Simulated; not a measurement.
## Si: generalised stacking fault

Theory: DFT LDA, scalar-relativistic, plane waves, PAW. Settings: plane waves to 420 eV, k-mesh 22×24×7 (Γ-centred), Gaussian smearing 0.15 eV. No spin polarisation. Energies are free energies at this smearing, counted from the undisturbed cell; pressure is positive in compression.

The undisturbed cell (relaxed at this level; this form isn't the usual structure):

```
CELL_PARAMETERS angstrom
1.30425 -2.25902 0.00000
0.00000 0.00000 -2.47076
7.82547 4.51804 0.00000
ATOMIC_POSITIONS crystal
Si 0.00000 0.00000 0.87500
Si 0.50000 0.00000 0.12500
Si 0.00000 0.00000 0.37500
Si 0.50000 0.00000 0.62500
```

The cut lies on the cell's a–b face, a (1 0 0) plane (indices in the standard cell, whose axes needn't be the Cartesian ones shown) of area 6.44 Å², between layers 2.26 Å apart. Vector c is tilted by f times 0·a + 1·b (length 2.471 Å) with the atoms' Cartesian places fixed: one unrelaxed fault a cell. The cell is metallic on the mesh throughout.

Problem. Over the sampled range (0.0000 to 0.5000), is the undisturbed cell the lowest point?

Solution. Yes, every other sampled point lies higher.

The scan:

| f | γ (mJ/m²) |
| --- | --- |
| 0.0000 | 0 |
| 0.1000 | 62 |
| 0.2000 | 239 |
| 0.3000 | 488 |
| 0.4000 | 730 |
| 0.5000 | 829 |

Cost: 6 runs of about 6.8 core-minutes in all, on Intel Xeon Platinum 8259CL (Skylake/Cascade Lake) (shared hosts).